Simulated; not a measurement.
# A single-point run on GaAs

The system is GaAs, a known structure type filled with other elements, at an estimated volume. Wanted, at the geometry given: its forces and stress, its levels, and how its atoms share the electrons.

Program: an electronic-structure code. Level of theory: DFT, r2SCAN, no spin polarisation, plane waves, PAW. These are calculated values, not measurements.

**Experimental background.**

“Evidence of valence band perturbations in GaAsN/GaAs(001): A combined variable-angle spectroscopic ellipsometry and modulated photoreflectance investigation”, 2008, arxiv:0805.2212 reports, for a bulk crystal of GaAs at 300 K: band gap 1.418 ± 0.005 eV (direct).

How close the calculation comes is told below.

### Step 1. Geometry

The structure is cubic, space group F-43m (No. 216). Conventional cell: a = 5.619 Å, b = 5.619 Å, c = 5.619 Å, α = 90.00°, β = 90.00°, γ = 90.00°. Ga (site symmetry -43m) has 4 As at 2.43 Å as nearest neighbours. As (site symmetry -43m) is surrounded by 4 Ga at 2.43 Å.

Coordinates:

```xyz
2
Lattice="0.0000 2.8095 2.8095 2.8095 0.0000 2.8095 2.8095 2.8095 0.0000" Properties=species:S:1:pos:R:3 pbc="T T T"
Ga    0.0000    0.0000    0.0000
As    1.4048    1.4048    1.4048
```

The run starts from a saved solution of this cell (checkpoint.read), perhaps found on another mesh.

### Step 2. The calculation

Contents of input.yaml:

```yaml
crystal:
  lattice:
    - [0.0, 2.809544, 2.809544]
    - [2.809544, 0.0, 2.809544]
    - [2.809544, 2.809544, 0.0]
  atoms:
    - { symbol: Ga, position: [0.0, 0.0, 0.0] }
    - { symbol: As, position: [0.25, 0.25, 0.25] }
  symmetry: { tolerance: 0.0003 }
kpoints:
  mp_grid: { grid: [8, 8, 8], shift: [0, 0, 0] }
  band_path:
    path:
      - [-0.375, 0.0, 0.375]
      - [0.0, 0.0, 0.0]
      - [0.0, 0.0, 0.5]
      - [-0.5, -0.25, 0.25]
      - [-0.5, -0.5, 0.0]
    npoints: 13
magnetization:
  spin_polarized: false
scf:
  occupations: { method: gaussian, width: 0.0471 }
  lower_state_search: "off"
  max_iter: 200
hamiltonian:
  pseudopotentials: { kind: paw }
  xc: r2scan
basis:
  ecutwfc: 500
  fft_grid_basis: typed
output:
  forces: true
  stress: true
  eigenvalues: true
  bader: true
  populations: true
  elf: true
  write_potential: true
  volumetric_format: npy
  dos:
    e_range: [-12, 8]
    de: 0.05
    projected: { site_lists: { As: [As], Ga: [Ga] } }
checkpoint:
  read: saved_state
```

The log of the run:

```text
Warning: RAYON_NUM_THREADS=1 ignored (pool sized by the plan → 1); use --threads N
Engine: dft, x86_64-unknown-linux-gnu
Pseudopotentials: kind: paw
Pseudopotential: Ga, paw, valence charge 13, recommended cutoff 500 eV (meta_gga), Ga.paw
Pseudopotential: As, paw, valence charge 15, recommended cutoff 500 eV (meta_gga), As.paw
Functional definition: r2SCAN
  parameter k0 = 0.174
  parameter k1 = 0.065
  parameter a1 = 4.9479
  exchange = r2scan_x(k0 = k0, k1 = k1, a1 = a1)
  correlation = r2scan_c
Crystal: 2 atoms, lattice volume = 44.354 Å³
Basis set: ecut = 500 eV, 1139 PW (Γ), exchange–correlation on 120×120×120 points (64 copies of the dense FFT grid, shifted against one another)
Bands: 18, of which v1, the nominal top of the filled ones, is band 14 counted from 1 (13 counted from 0)
Symmetry: 24 space group operations
Space group: F-43m (ITA 216), of the structure as read, at distance tolerance 1.1e-3 Å
k-points: 29 of 512 (time reversal used)
Non-local potential: Ga, projectors of the file, l = 0: 2, l = 1: 2, l = 2: 3, l = 3: 1
Non-local potential: As, projectors of the file, l = 0: 2, l = 1: 2, l = 2: 3, l = 3: 1
PAW form: soft (Blöchl's): semilocal exchange-correlation on the pseudo side does not see the compensation charge
PAW frozen core: Ga, regenerated for the run's functional (the file was generated under x = pbe(κ = 0.804, μ = 0.2195149727645171), c = pbe(β = 0.06672455060314922))
PAW frozen core: As, regenerated for the run's functional (the file was generated under x = pbe(κ = 0.804, μ = 0.2195149727645171), c = pbe(β = 0.06672455060314922))
PAW one-centre angular grid: Ga, 590 points (default); XC on 160 Gauss nodes
PAW one-centre angular grid: As, 590 points (default); XC on 160 Gauss nodes
Initial density: read from a saved state, or passed on in memory by an earlier SCF of this step, an earlier step, the calling program or the single point that the run made first
Initial wavefunctions: pseudopotential atomic-orbital guess
Functional: x = r2scan, c = r2scan; τ floored in thin density (d = 2e-4 eV/Å³)
iter 1 solved again at ethr=2.18e-6 eV; its pass at ethr=3.10e-3 eV (dr2=6.11e-4 eV) is discarded
SCF iter   1: F=-8655.747539 eV  HF=-8655.747112 eV  |F-HF|=4.27e-4  |Δ(HF+E_count)|=         —  Δρ=1.06e-3  dr2=4.33e-4  dr2_τ=3.04e-4  ethr=2.18e-6  ⟨swp⟩=2.0  Hψ=3806  notcnv=0
preconditioner: auto → none  [insulator: Δε(μ)=1.163 eV  Ē_g=16.331 eV  σ=0.047 eV  W_gap=1.00  n_scr=14 (ndim 8)  ℏωp=23.7 eV  f_vac=0.077  D(μ)=0.00/eV (n_scr^D=0)  ε∞_Penn≈3.1]
SCF iter   2: F=-8655.747727 eV  HF=-8655.747704 eV  |F-HF|=2.29e-5  |Δ(HF+E_count)|=   5.93e-4  Δρ=4.73e-4  dr2=2.85e-5  dr2_τ=2.43e-6  ethr=1.55e-6  ⟨swp⟩=2.0  Hψ=1015  notcnv=0
SCF iter   3: F=-8655.747743 eV  HF=-8655.747730 eV  |F-HF|=1.23e-5  |Δ(HF+E_count)|=   2.62e-5  Δρ=2.24e-4  dr2=7.60e-6  dr2_τ=4.85e-7  ethr=1.02e-7  ⟨swp⟩=2.6  Hψ=891  notcnv=0
SCF iter   4: F=-8655.747746 eV  HF=-8655.747744 eV  |F-HF|=1.19e-6  |Δ(HF+E_count)|=   1.40e-5  Δρ=6.43e-5  dr2=5.09e-7  dr2_τ=3.64e-8  ethr=2.72e-8  ⟨swp⟩=2.0  Hψ=783  notcnv=0
SCF iter   5: F=-8655.747746 eV  HF=-8655.747746 eV  |F-HF|=2.74e-8  |Δ(HF+E_count)|=   1.36e-6  Δρ=5.50e-6  dr2=1.15e-8  dr2_τ=4.86e-10  ethr=3.57e-10  ⟨swp⟩=9.1  Hψ=3696  notcnv=0
SCF 1 converged in 5 iterations: F = -8655.747746 eV  dr2 = 1.15e-8
  Residual-converged pass: ⟨swp⟩=1.0  Hψ=638  notcnv=0  max |occ|·‖R‖ = 7.0e-9 eV (tolerance 1.0e-8 eV)  dr2=1.15e-8  dr2_τ=4.86e-10  dr2_onsite=4.02e-8  max |Δocc| = 1.8e-76
NSCF: frozen V_eff on 53 k-points
SCF converged after 5 iterations
Free energy (F): -8655.747746 eV
Harris-Foulkes:  -8655.747746 eV  (|F-HF|=2.74e-8)
Internal energy: -8655.747746 eV  (E = F + TS)
E sigma→0 (E₀):  -8655.747746 eV
Fermi energy:    8.775811 eV
--- Per-component energies (eV) ---
  E_band       = -325.020768
  E_kinetic    = 219.160744
  E_local      = -3892.366054  (includes V_loc(G=0)·N_el)
  E_nonlocal   = -242.945661
  E_hartree    = 1966.681662
  E_xc         = -136.948185
  E_vxc        = -144.385245  (∫ρ·V_xc dr)
  E_paw        = -3851.868542  (= ΣΔE_a)
  E_vpaw       = -205.370812  (= ΣTr[D̂ρ^β])
  E_aug_tail   = -0.000041  (compensation charges beyond the density's cutoff)
  E_vtau       = 7.526656  (kinetic-family band-sum trace: ∫τ·v_τ [+ j·A + Jᵃ·Aᵃ] dr)
  E_ewald      = -2715.351190
  E_core_change = -2.110478  (= ΣΔE_core)
  E_smearing   = -0.000000  (= −TS)
  E_closure    = 0.000000  (closes the sum)
  Σ components = -8655.747746   (vs F -8655.747746, Δ=0.00e0)
--- Forces (eV/Å), atoms counted from 1 ---
  atom   1  Ga     0.00000000    -0.00000000    -0.00000000
  atom   2  As    -0.00000000     0.00000000     0.00000000
  max |Σ_I F_I| component: 1.71e-16 eV/Å
--- Stress (GPa, compression-positive) ---
        1.934073       0.000000      -0.000000
       -0.000000       1.934073       0.000000
       -0.000000       0.000000       1.934073
  P = ⅓ Tr σ = 1.9341 GPa (19.341 kbar)
--- Band table (eV; the first three rows and the last of 29) ---
  k-point 0: bands = ["-27.6185", "-27.6185", "-27.6185", "-27.6052", "-27.6052", "-7.0704", "-7.0704", "-7.0704", "-6.9763", "-6.9763", "-5.1546", "8.1920", "8.1920", "8.1920", "9.3575", "12.2465", "12.2465", "12.2465"]
  k-point 1: bands = ["-27.6185", "-27.6183", "-27.6183", "-27.6051", "-27.6051", "-7.0876", "-7.0663", "-7.0663", "-6.9765", "-6.9765", "-4.9563", "6.2882", "7.9425", "7.9425", "10.2834", "12.6164", "12.6164", "12.8117"]
  k-point 2: bands = ["-27.6183", "-27.6179", "-27.6179", "-27.6050", "-27.6050", "-7.1239", "-7.0574", "-7.0574", "-6.9760", "-6.9760", "-4.4047", "3.9629", "7.4728", "7.4728", "10.0950", "13.1647", "13.1647", "14.7574"]
  k-point 28: bands = ["-27.6181", "-27.6176", "-27.6162", "-27.6053", "-27.6044", "-7.1885", "-7.0330", "-7.0192", "-6.9887", "-6.9722", "-2.3778", "1.3216", "4.4597", "4.6688", "13.2738", "13.3161", "14.1731", "14.6952"]
--- Löwdin populations: 2 sites ---
  site symbol       q [e]
     0     Ga     12.9085
     1     As     15.0473
  spilling = 0.001577 (of n_electrons = 28.000000)
--- Bader charges: 2 sites ---
  site symbol  charge [e]  shift [e]
     0     Ga      0.7695     0.0010
     1     As     -0.7695     0.0010
  estimated error of the sums over rays = 4.8e-4 e
```

Wall time 21 s (1 thread of an x86-64 CPU, shared host); peak memory 0.51 GiB.

### Step 3. How far from equilibrium

All forces vanish by the symmetry of the sites.

Principal stresses (compression positive): 1.93, 1.93, 1.93 GPa; their mean, the pressure, is 1.93 GPa.

### Step 4. Bands along the path

bands.tsv at the labelled points (eV, zero at the valence-band top on the path):

| point | band 12 | band 13 | band 14 | band 15 | band 16 | band 17 |
| --- | --- | --- | --- | --- | --- | --- |
| K | -6.87 | -4.07 | -2.40 | 2.27 | 5.08 | 8.66 |
| Γ | 0.00 | 0.00 | 0.00 | 1.17 | 4.05 | 4.05 |
| L | -6.92 | -1.21 | -1.21 | 1.43 | 5.00 | 5.00 |
| W | -6.87 | -3.73 | -3.52 | 5.08 | 5.12 | 5.98 |
| X | -7.08 | -2.84 | -2.84 | 1.73 | 1.95 | 11.04 |

The same bands between the corners:

```
distance (1/Å)  band 14  band 15
          0.00    -2.40     2.27
          0.18    -1.94     2.70
          0.36    -1.39     3.10
          0.55    -0.85     3.19
          0.73    -0.41     2.92
          0.91    -0.13     2.43
          1.09    -0.01     1.53
          1.26    -0.03     1.43
          1.41    -0.22     2.06
          1.56    -0.50     2.07
          1.71    -0.79     1.84
          1.86    -1.02     1.62
          2.01    -1.16     1.48
          2.15    -1.21     1.43
          2.28    -1.30     1.85
          2.40    -1.54     2.62
          2.52    -1.94     3.31
          2.64    -2.42     3.87
          2.76    -2.94     4.36
          2.88    -3.40     4.86
          2.99    -3.52     4.89
          3.07    -3.45     4.13
          3.16    -3.33     3.38
          3.25    -3.18     2.72
          3.33    -3.02     2.19
          3.42    -2.89     1.85
          3.50    -2.84     1.73
```

### Step 5. Density of states

Counts of states in windows (eV from the Fermi level; tetrahedra), total and projected:

| from | to | total | As s | As p | Ga s | Ga p |
| --- | --- | --- | --- | --- | --- | --- |
| -4.5 | -4.0 | 0.61 | 0.02 | 0.36 | 0.03 | 0.20 |
| -4.0 | -3.5 | 0.57 | 0.01 | 0.34 | 0.03 | 0.18 |
| -3.5 | -3.0 | 0.77 | 0.01 | 0.48 | 0.02 | 0.25 |
| -3.0 | -2.5 | 0.73 | 0.01 | 0.47 | 0.02 | 0.22 |
| -2.5 | -2.0 | 0.68 | 0.01 | 0.47 | 0.01 | 0.19 |
| -2.0 | -1.5 | 0.51 | 0.00 | 0.37 | 0.01 | 0.13 |
| -1.5 | -1.0 | 0.21 | 0.00 | 0.16 | 0.00 | 0.04 |
| -1.0 | -0.5 | 0.06 | 0.00 | 0.04 | 0.00 | 0.01 |
| -0.5 | 0.0 | 0.00 | 0.00 | 0.00 | 0.00 | 0.00 |
| 0.0 | 0.5 | 0.00 | 0.00 | 0.00 | 0.00 | 0.00 |
| 0.5 | 1.0 | 0.00 | 0.00 | 0.00 | 0.00 | 0.00 |
| 1.0 | 1.5 | 0.09 | 0.02 | 0.01 | 0.02 | 0.03 |

### Step 6. How the electrons are shared

Gathered by element (positive charge: electrons given up): Löwdin charges also hold the electrons that the projection spills.

| element | atoms | Bader charge (e) | Bader volume (Å³) | Löwdin charge (e) |
| --- | --- | --- | --- | --- |
| Ga | 1 | +0.77 | 16.2 | +0.09 |
| As | 1 | -0.77 | 28.1 | -0.05 |

### Step 7. Real-space fields

Maps in the plane spanned by b and c at height 0.250 along a (axes of the input's cell), one cell: b runs left to right (12 points from zero), c bottom to top (12 points), 60° apart. Near the nuclei they are pseudo-fields.

Valence density. Values in e/Å³, 12 rows by 12 columns:
```
 0.47  0.31  0.25  0.26  0.28  0.29  0.28  0.26  0.25  0.31  0.47  0.60
 0.47  0.32  0.20  0.15  0.13  0.13  0.13  0.13  0.15  0.20  0.32  0.47
 0.37  0.31  0.20  0.12  0.08  0.06  0.06  0.06  0.08  0.12  0.20  0.31
 0.34  0.34  0.25  0.15  0.08  0.05  0.03  0.03  0.05  0.08  0.15  0.25
 0.40  0.47  0.40  0.26  0.13  0.06  0.03  0.03  0.03  0.06  0.13  0.26
 0.52  0.78  0.78  0.52  0.28  0.13  0.06  0.03  0.03  0.06  0.13  0.28
 0.66  2.10  3.79  2.10  0.66  0.29  0.13  0.06  0.05  0.06  0.13  0.29
 0.66  3.75 15.50 15.60  3.75  0.66  0.28  0.13  0.08  0.08  0.13  0.28
 0.52  2.10 15.60 33.90 15.60  2.10  0.52  0.26  0.15  0.12  0.15  0.26
 0.40  0.77  3.79 15.60 15.50  3.79  0.78  0.40  0.25  0.20  0.20  0.25
 0.34  0.47  0.77  2.10  3.75  2.10  0.78  0.47  0.34  0.31  0.32  0.31
 0.37  0.34  0.40  0.52  0.66  0.66  0.52  0.40  0.34  0.37  0.47  0.47
```

ELF. Values, 12 rows by 12 columns:
```
0.25 0.29 0.53 0.65 0.62 0.59 0.62 0.65 0.53 0.29 0.25 0.25
0.25 0.24 0.30 0.38 0.42 0.43 0.43 0.42 0.38 0.30 0.24 0.25
0.29 0.29 0.30 0.24 0.17 0.15 0.15 0.15 0.17 0.24 0.30 0.29
0.57 0.57 0.53 0.38 0.17 0.06 0.04 0.04 0.06 0.17 0.38 0.53
0.75 0.78 0.75 0.65 0.42 0.15 0.04 0.02 0.04 0.15 0.42 0.65
0.69 0.71 0.71 0.69 0.62 0.43 0.15 0.04 0.04 0.15 0.43 0.62
0.62 0.55 0.46 0.55 0.62 0.59 0.43 0.15 0.06 0.15 0.43 0.59
0.62 0.44 0.17 0.17 0.44 0.62 0.62 0.42 0.17 0.17 0.42 0.62
0.69 0.55 0.17 0.31 0.17 0.55 0.69 0.65 0.38 0.24 0.38 0.65
0.75 0.71 0.46 0.17 0.17 0.46 0.71 0.75 0.53 0.30 0.30 0.53
0.57 0.78 0.71 0.55 0.44 0.55 0.71 0.78 0.57 0.29 0.24 0.29
0.29 0.57 0.75 0.69 0.62 0.62 0.69 0.75 0.57 0.29 0.25 0.25
```

Atoms within 0.2 Å of the plane, in fractions of b and c: As at (0.25, 0.25).

Along short contacts, where the density is least:

| contact | length (Å) | minimum at (fraction) | density (e/Å³) | ELF |
| --- | --- | --- | --- | --- |
| Ga1–As2 | 2.433 | 0.45 | 0.495 | 0.59 |

### Step 8. What came out

```
                                      quantity                 value
                                 largest force            0.000 eV/Å
                                      pressure               1.9 GPa
formation energy (elements from separate runs)         -0.45 eV/atom
                           gap (mesh and path)       1.17 eV, direct
                                 Bader charges  Ga +0.77, As -0.77 e
```

In words: The levels show a gap of 1.17 eV, direct at the points sampled. A semilocal functional usually gives too small a gap. At 1.9 GPa the cell is compressed and would expand. Against the elements' reference phases (alpha-Ga (Cmce), As grey arsenic (A7); separate runs with the same functional) the formation energy is -0.45 eV per atom, so it is bound against them, though other compounds may compete. Ga loses most charge (+0.77 e on average) and As gains most (-0.77 e).

A measured gap of GaAs is 1.418 eV (direct; 300 K; “Evidence of valence band perturbations in GaAsN/GaAs(001): A combined variable-angle spectroscopic ellipsometry and modulated photoreflectance investigation”, 2008, arxiv:0805.2212); the calculated 1.17 eV misses it by -17.8 %. 3 values of this kind are on record (1.412 to 1.51 eV); this one was drawn at random among those near their median, those with a stated uncertainty first. The calculation is for zero temperature, without spin-orbit coupling, at a pressure of 1.9 GPa, and reads a Kohn-Sham gap on the points sampled.
